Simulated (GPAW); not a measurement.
# RbVF3 (Pm-3m) in GPAW: convergence with smearing function

Aim: find how far smearing function must go before the results for RbVF3 settle, at LDA. This setting moves, with any that are tied to it; all else stays.

Everything below comes from runs of GPAW 26.7.0. Logs are shortened: lines on timing, memory, paths and dates and some standing lists are left out, and cuts for length are marked. The log counts tension as positive stress, the text compression.

## (1) Starting point

It takes space group Pm-3m (No. 221, cubic). Conventional cell: a = 4.182 Å, b = 4.182 Å, c = 4.182 Å, α = 90.00°, β = 90.00°, γ = 90.00°. Rb (site symmetry m-3m) has 12 F at 2.96 Å as nearest neighbours. Around V (site symmetry m-3m) lie 6 F at 2.09 Å. F (site symmetry 4/mmm) is surrounded by 2 V at 2.09 Å.

## (2) With smearing function fermi-dirac

Input file run.py:

```python
from ase.dft.bandgap import bandgap
from ase.io import read, write
from ase.units import GPa
from gpaw import GPAW, PW

atoms = read('POSCAR')
atoms.set_initial_magnetic_moments([0.0, 2.0, 0.0, 0.0, 0.0])

calc = GPAW(mode=PW(800),
            xc='LDA',
            kpts={'size': (4, 4, 4), 'gamma': True},
            occupations={'name': 'fermi-dirac', 'width': 0.1},
            nbands=38,
            convergence={'density': 1e-05, 'energy': 1e-05},
            maxiter=100,
            txt='gpaw.txt')
atoms.calc = calc
energy = atoms.get_potential_energy()
forces = atoms.get_forces()
stress = atoms.get_stress()
calc.write('gs.gpw')
write('result.traj', atoms)
print(f'Energy: {energy:.6f} eV')
print('Forces (eV/A):')
print(forces.round(4))
print('Stress (GPa):', (stress / GPa).round(3))
print('Moments:', calc.get_magnetic_moments().round(3))
print('Fermi level:', round(calc.get_fermi_level(), 4), 'eV')
print(f'Gap: {bandgap(calc)[0]:.4f} eV, direct: {bandgap(calc, direct=True)[0]:.4f} eV')
```

Input file POSCAR:

```
RbVF3
1.0
    4.1820000000      0.0000000000      0.0000000000
    0.0000000000      4.1820000000      0.0000000000
    0.0000000000      0.0000000000      4.1820000000
Rb V F
1 1 3
Direct
    0.0000000000      0.0000000000      0.0000000000
    0.5000000000      0.5000000000      0.5000000000
    0.5000000000      0.0000000000      0.5000000000
    0.0000000000      0.5000000000      0.5000000000
    0.5000000000      0.5000000000      0.0000000000
```

Potentials or basis: the program's PAW data sets (release 1.2.1) made for this functional, pw.

Started as:

```
$ OMP_NUM_THREADS=1 python run.py
```

Run time: 42 s. Hardware: 1 thread of Arm Neoverse V2, shared host; peak memory 0.24 GiB.

It converged, with:

```yaml
Free_energy: -30.3995 eV
Pressure: -7.0 GPa
Band_gap_on_the_k_mesh: 0.24 eV, indirect (least direct gap 0.61 eV)
Net_moment: 3.00 μB per cell
Site_moments: Rb +0.00; V +2.55; F +0.02 μB
```

## (3) With smearing function gaussian

run.py, as its differences from that of step 2:

```diff
@@ -11,3 +11,3 @@
             kpts={'size': (4, 4, 4), 'gamma': True},
-            occupations={'name': 'fermi-dirac', 'width': 0.1},
+            occupations={'name': 'methfessel-paxton', 'order': 0, 'width': 0.1},
             nbands=38,
```

POSCAR is that of step 2.

Potentials or basis: the program's PAW data sets (release 1.2.1) made for this functional, pw.

Started as:

```
$ OMP_NUM_THREADS=1 python run.py
```

It took 40 s on 1 thread of Arm Neoverse V2, shared host; peak memory 0.24 GiB.

It converged, with:

```
Free energy            : -30.3888 eV
Pressure               : -7.0 GPa
Band gap on the k mesh : 0.25 eV, indirect (least direct gap 0.62 eV)
Net moment             : 3.00 μB per cell
Site moments           : Rb +0.00; V +2.54; F +0.02 μB
```

## (4) With smearing function marzari-vanderbilt

run.py, as its differences from that of step 3:

```diff
@@ -11,3 +11,3 @@
             kpts={'size': (4, 4, 4), 'gamma': True},
-            occupations={'name': 'methfessel-paxton', 'order': 0, 'width': 0.1},
+            occupations={'name': 'marzari-vanderbilt', 'width': 0.1},
             nbands=38,
```

POSCAR is that of step 3.

Started as:

```
$ OMP_NUM_THREADS=1 python run.py
```

Wall time 40 s (1 thread of Arm Neoverse V2, shared host); peak memory 0.24 GiB.

Results (log left out):

```yaml
Free_energy: -30.3871 eV
Pressure: -7.1 GPa
Band_gap_on_the_k_mesh: 0.25 eV, indirect (least direct gap 0.62 eV)
Net_moment: 3.00 μB per cell
Site_moments: Rb +0.00; V +2.54; F +0.02 μB
```

## (5) With smearing function methfessel-paxton

run.py, as its differences from that of step 4:

```diff
@@ -11,3 +11,3 @@
             kpts={'size': (4, 4, 4), 'gamma': True},
-            occupations={'name': 'marzari-vanderbilt', 'width': 0.1},
+            occupations={'name': 'methfessel-paxton', 'width': 0.1},
             nbands=38,
```

POSCAR is that of step 4.

Started as:

```
$ OMP_NUM_THREADS=1 python run.py
```

Wall time 40 s (1 thread of Arm Neoverse V2, shared host); peak memory 0.24 GiB.

The run converged. Its results:

```
Free energy            : -30.3888 eV
Pressure               : -7.0 GPa
Band gap on the k mesh : 0.25 eV, indirect (least direct gap 0.62 eV)
Net moment             : 3.00 μB per cell
Site moments           : Rb +0.00; V +2.54; F +0.02 μB
```

## (6) With smearing function tetrahedron-method

run.py, as its differences from that of step 5:

```diff
@@ -11,3 +11,3 @@
             kpts={'size': (4, 4, 4), 'gamma': True},
-            occupations={'name': 'methfessel-paxton', 'width': 0.1},
+            occupations={'name': 'tetrahedron-method'},
             nbands=38,
```

POSCAR is that of step 5.

Potentials or basis: the program's PAW data sets (release 1.2.1) made for this functional, pw.

Started as:

```
$ OMP_NUM_THREADS=1 python run.py
```

Wall time 41 s (1 thread of Arm Neoverse V2, shared host); peak memory 0.24 GiB.

The run converged. Its results:

| Quantity | Value |
| --- | --- |
| Free energy | -30.3886 eV |
| Pressure | -7.1 GPa |
| Band gap on the k mesh | 0.25 eV, indirect (least direct gap 0.62 eV) |
| Net moment | 3.00 μB per cell |
| Site moments | Rb +0.00; V +2.54; F +0.02 μB |

## (7) With smearing function improved-tetrahedron-method

run.py, as its differences from that of step 6:

```diff
@@ -11,3 +11,3 @@
             kpts={'size': (4, 4, 4), 'gamma': True},
-            occupations={'name': 'tetrahedron-method'},
+            occupations={'name': 'improved-tetrahedron-method'},
             nbands=38,
```

POSCAR is that of step 6.

Started as:

```
$ OMP_NUM_THREADS=1 python run.py
```

It took 40 s on 1 thread of Arm Neoverse V2, shared host; peak memory 0.24 GiB.

The run converged. Its results:

```
Free energy            : -30.3886 eV
Pressure               : -7.1 GPa
Band gap on the k mesh : 0.25 eV, indirect (least direct gap 0.62 eV)
Net moment             : 3.00 μB per cell
Site moments           : Rb +0.00; V +2.54; F +0.02 μB
```

## (8) With smearing function fixed

run.py, as its differences from that of step 7:

```diff
@@ -11,3 +11,3 @@
             kpts={'size': (4, 4, 4), 'gamma': True},
-            occupations={'name': 'improved-tetrahedron-method'},
+            occupations={'width': 0.0},
             nbands=38,
```

POSCAR is that of step 7.

Potentials or basis: the program's PAW data sets (release 1.2.1) made for this functional, pw.

Started as:

```
$ OMP_NUM_THREADS=1 python run.py
```

gpaw.txt:

```text
__  _  _
 | _ |_)|_||  |
 |__||  | ||/\| - 26.7.0

Input parameters:
  mode=PW(ecut=800.0),
  convergence={'density': 1e-05, 'energy': 1e-05},
  kpts=MonkhorstPack(size=(4, 4, 4), gamma=True),
  maxiter=100,
  nbands=38,
  occupations=Occupations(width=0.0),
  xc=XC(name='LDA')

Diagonalizing LCAO Hamiltonian
Converting LCAO to pw mode
    .---------.
   /|         |
  / |         |
 *  |         |
 |F |  V      |
 |  .---------.
 | /  F      /
 |/    F    /
 Rb--------*

Atoms  # Å, Bohr magnetons
|   | symbol |        x |        y |        z |    initial magnetic moments |
|---|--------|----------|----------|----------|-----------------------------|
| 0 |     Rb | 0.000000 | 0.000000 | 0.000000 | ( 0.0000,  0.0000,  0.0000) |
| 1 |      V | 2.091000 | 2.091000 | 2.091000 | ( 0.0000,  0.0000,  2.0000) |
| 2 |      F | 2.091000 | 0.000000 | 2.091000 | ( 0.0000,  0.0000,  0.0000) |
| 3 |      F | 0.000000 | 2.091000 | 2.091000 | ( 0.0000,  0.0000,  0.0000) |
| 4 |      F | 2.091000 | 2.091000 | 0.000000 | ( 0.0000,  0.0000,  0.0000) |

Unit cell  # Å
| periodic |        x |        y |        z |  lengths |    angles |
|----------|----------|----------|----------|----------|-----------|
|      yes | 4.182000 | 0.000000 | 0.000000 | 4.182000 | 90.000000 |
|      yes | 0.000000 | 4.182000 | 0.000000 | 4.182000 | 90.000000 |
|      yes | 0.000000 | 0.000000 | 4.182000 | 4.182000 | 90.000000 |

Number of symmetries: 48
Symmetry operations  # r_c * U_cc + t_c -> r_c
|    | kind |            matrix            |
|----|------|------------------------------|
|  0 |  E   |  1, 0, 0,  0, 1, 0,  0, 0, 1 |
|  1 |  σ   |  1, 0, 0,  0, 1, 0,  0, 0,-1 |
|  2 |  σ   |  1, 0, 0,  0, 0, 1,  0, 1, 0 |
|  3 |  C4  |  1, 0, 0,  0, 0, 1,  0,-1, 0 |
|  4 |  C4  |  1, 0, 0,  0, 0,-1,  0, 1, 0 |
|  5 |  σ   |  1, 0, 0,  0, 0,-1,  0,-1, 0 |
|  6 |  σ   |  1, 0, 0,  0,-1, 0,  0, 0, 1 |
|  7 |  C2  |  1, 0, 0,  0,-1, 0,  0, 0,-1 |
|  8 |  σ   |  0, 1, 0,  1, 0, 0,  0, 0, 1 |
|  9 |  C2  |  0, 1, 0,  1, 0, 0,  0, 0,-1 |
| 10 |  C3  |  0, 1, 0,  0, 0, 1,  1, 0, 0 |
| 11 |  S6  |  0, 1, 0,  0, 0, 1, -1, 0, 0 |
| 12 |  S6  |  0, 1, 0,  0, 0,-1,  1, 0, 0 |
| 13 |  C3  |  0, 1, 0,  0, 0,-1, -1, 0, 0 |
| 14 |  C4  |  0, 1, 0, -1, 0, 0,  0, 0, 1 |
| 15 |  S4  |  0, 1, 0, -1, 0, 0,  0, 0,-1 |
| 16 |  C3  |  0, 0, 1,  1, 0, 0,  0, 1, 0 |
| 17 |  S6  |  0, 0, 1,  1, 0, 0,  0,-1, 0 |
| 18 |  σ   |  0, 0, 1,  0, 1, 0,  1, 0, 0 |
| 19 |  C4  |  0, 0, 1,  0, 1, 0, -1, 0, 0 |
| 20 |  C2  |  0, 0, 1,  0,-1, 0,  1, 0, 0 |
| 21 |  S4  |  0, 0, 1,  0,-1, 0, -1, 0, 0 |
| 22 |  S6  |  0, 0, 1, -1, 0, 0,  0, 1, 0 |
| 23 |  C3  |  0, 0, 1, -1, 0, 0,  0,-1, 0 |
| 24 |  S6  |  0, 0,-1,  1, 0, 0,  0, 1, 0 |
| 25 |  C3  |  0, 0,-1,  1, 0, 0,  0,-1, 0 |
| 26 |  C4  |  0, 0,-1,  0, 1, 0,  1, 0, 0 |
| 27 |  σ   |  0, 0,-1,  0, 1, 0, -1, 0, 0 |
| 28 |  S4  |  0, 0,-1,  0,-1, 0,  1, 0, 0 |
| 29 |  C2  |  0, 0,-1,  0,-1, 0, -1, 0, 0 |
| 30 |  C3  |  0, 0,-1, -1, 0, 0,  0, 1, 0 |
| 31 |  S6  |  0, 0,-1, -1, 0, 0,  0,-1, 0 |
| 32 |  C4  |  0,-1, 0,  1, 0, 0,  0, 0, 1 |
| 33 |  S4  |  0,-1, 0,  1, 0, 0,  0, 0,-1 |
| 34 |  S6  |  0,-1, 0,  0, 0, 1,  1, 0, 0 |
| 35 |  C3  |  0,-1, 0,  0, 0, 1, -1, 0, 0 |
| 36 |  C3  |  0,-1, 0,  0, 0,-1,  1, 0, 0 |
[... 139 lines left out ...]
  Pratt-step length: 0.05
  Maximum mixing coefficient: 0.75
  Old densities: 10
  SVD Regularization: 0.005
  Good broyden scale: 1.0
  Trust region scale: 1.0
  Backstep threshold: 4.0
  History deletion threshold: 6.0
  Fourier metric: weight=20.0, sigma=0.015

occupation numbers:
  # Zero width

poisson solver:
  ecut: 6400.0  # eV

xc functional:
  name: None

convergence criteria:
- Maximum integral of absolute [dens]ity change: 1e-05 electrons / valence electron
- Maximum [total energy] change in last 3 cyles: 1e-05 eV / valence electron
- Maximum integral of absolute [eigenst]ate change: 4e-08 eV^2 / valence electron
maximum number of iterations: 100

SCF iterations
|iter     | |      energy | eigst |  dens |  magmom |
|---------|-|-------------|-------|-------|---------|
|iter:   1| |  -31.021813 | +0.09 |       |  +2.0056|
|iter:   2| |  -30.852158 | -1.57 | -1.07 |  +2.0553|
|iter:   3| |  -30.343310 | -1.16 | -1.11 |  +2.5622|
|iter:   4| |  -30.379901 | -2.90 | -1.51 |  +2.8491|
|iter:   5| |  -30.388503 | -3.53 | -1.98 |  +2.9780|
|iter:   6| |  -30.388597 | -4.54 | -2.64 |  +2.9977|
|iter:   7| |  -30.388592c| -5.60 | -3.18 |  +2.9999|
|iter:   8| |  -30.388592c| -7.42c| -3.88 |  +3.0003|
|iter:   9| |  -30.388592c| -7.67c| -4.70 |  +3.0000|
|iter:  10| |  -30.388592c| -8.46c| -5.42c|  +3.0000|

Converged in 10 steps
Energy contributions relative to reference atoms: (reference = -114871.234921)

Energy contributions:
  Kinetic:          22.191076
  Coulomb:         -20.300915
  Zero:              0.166926
  External:          0.000000
  Xc:              -32.445679
  Entropy:           0.000000
  Spinorbit:         0.000000
  ----------------------------
  Free energy:     -30.388592
  Extrapolated:    -30.388592

dipole moment: (-28.370967, -28.370967, -28.370967)  # |e|*Ang

Total magnetic moment: (0.000000, 0.000000, 2.999996)

Local magnetic moments
|        x |        y |        z |
|----------|----------|----------|
| 0.000000 | 0.000000 | 0.002408 |  # Rb   0
| 0.000000 | 0.000000 | 2.542955 |  # V    1
| 0.000000 | 0.000000 | 0.020386 |  # F    2
| 0.000000 | 0.000000 | 0.020386 |  # F    3
| 0.000000 | 0.000000 | 0.020386 |  # F    4

Fermi level: 6.476
Eigenvalues  # (at kpt = [0.000, 0.000, 0.000])
| band index |      eig [eV] | occ [0-1] |      eig [eV] | occ [0-1] |
|------------|---------------|-----------|---------------|-----------|
|          0 |       -58.503 |     1.000 |       -55.964 |     1.000 |
|        ... |               |           |               |           |
|         14 |        -0.370 |     1.000 |        -0.273 |     1.000 |
|         15 |        -0.370 |     1.000 |        -0.273 |     1.000 |
|         16 |        -0.370 |     1.000 |        -0.273 |     1.000 |
|         17 |        -0.059 |     1.000 |         0.017 |     1.000 |
|         18 |        -0.059 |     1.000 |         0.017 |     1.000 |
|         19 |        -0.059 |     1.000 |         0.017 |     1.000 |
|         20 |         5.194 |     1.000 |         7.391 |     0.000 |
|         21 |         5.194 |     1.000 |         7.514 |     0.000 |
|         22 |         5.194 |     1.000 |         7.514 |     0.000 |
|         23 |         6.601 |     0.000 |         7.514 |     0.000 |
|         24 |         6.601 |     0.000 |         8.199 |     0.000 |
|         25 |         7.057 |     0.000 |         8.199 |     0.000 |
|         26 |         9.859 |     0.000 |         9.963 |     0.000 |
|         27 |         9.859 |     0.000 |         9.963 |     0.000 |
|         28 |        13.227 |     0.000 |        13.524 |     0.000 |
|        ... |               |           |               |           |
|         37 |        22.871 |     0.000 |        23.658 |     0.000 |

Gap: 0.249 eV
Transition (v -> c):
  (s=0, k=9, n=22, [0.50, 0.50, 0.50]) -> (s=0, k=0, n=23, [0.00, 0.00, 0.00])
Direct/indirect transitions are different
Direct gap: 0.622 eV
Transition at: (s=0, k=7, n=22, [0.50, 0.50, 0.00])

Forces  # eV/Ang
|        x |        y |        z |
|----------|----------|----------|
|  0.00000 |  0.00000 |  0.00000 |  # Rb   0
| -0.00000 |  0.00000 |  0.00000 |  # V    1
|  0.00000 |  0.00000 |  0.00000 |  # F    2
| -0.00000 | -0.00000 |  0.00000 |  # F    3
|  0.00000 |  0.00000 | -0.00000 |  # F    4

Stress tensor  # eV/Ang^3
|        x |        y |        z |
|----------|----------|----------|
| 0.044010 | 0.000000 | 0.000000 |
| 0.000000 | 0.044010 | 0.000000 |
| 0.000000 | 0.000000 | 0.044010 |

# Writing to gs.gpw (mode='')
```

Run time: 40 s. Hardware: 1 thread of Arm Neoverse V2, shared host; peak memory 0.24 GiB.

Results:

```
Free energy            : -30.3886 eV
Pressure               : -7.1 GPa
Band gap on the k mesh : 0.25 eV, indirect (least direct gap 0.62 eV)
Net moment             : 3.00 μB per cell
Site moments           : Rb +0.00; V +2.54; F +0.02 μB
```

## (9) The series at a glance

| smearing function | energy less the tightest run, at zero smearing (meV/atom) | pressure (GPa) | gap on the mesh (eV) | SCF cycles | CPU time (s) | peak memory (GiB) |
| --- | --- | --- | --- | --- | --- | --- |
| fermi-dirac | 1.02 | -6.98 | 0.236 | 10 | 42 | 0.24 |
| gaussian | 0.10 | -7.05 | 0.248 | 10 | 40 | 0.24 |
| marzari-vanderbilt | 0.30 | -7.05 | 0.249 | 10 | 40 | 0.24 |
| methfessel-paxton | 0.10 | -7.05 | 0.248 | 10 | 40 | 0.24 |
| tetrahedron-method | 0.00 | -7.05 | 0.249 | 10 | 41 | 0.24 |
| improved-tetrahedron-method | 0.00 | -7.05 | 0.249 | 10 | 40 | 0.24 |
| fixed | 0.00 | -7.05 | 0.249 | 10 | 40 | 0.24 |

Against the tightest run, the energy stays within 1 meV/atom from gaussian on; the pressure stays within 0.1 GPa from fermi-dirac on; the gap on the mesh stays within 0.01 eV from gaussian on. The tightest run that finished is the yardstick and may itself not be fully converged.
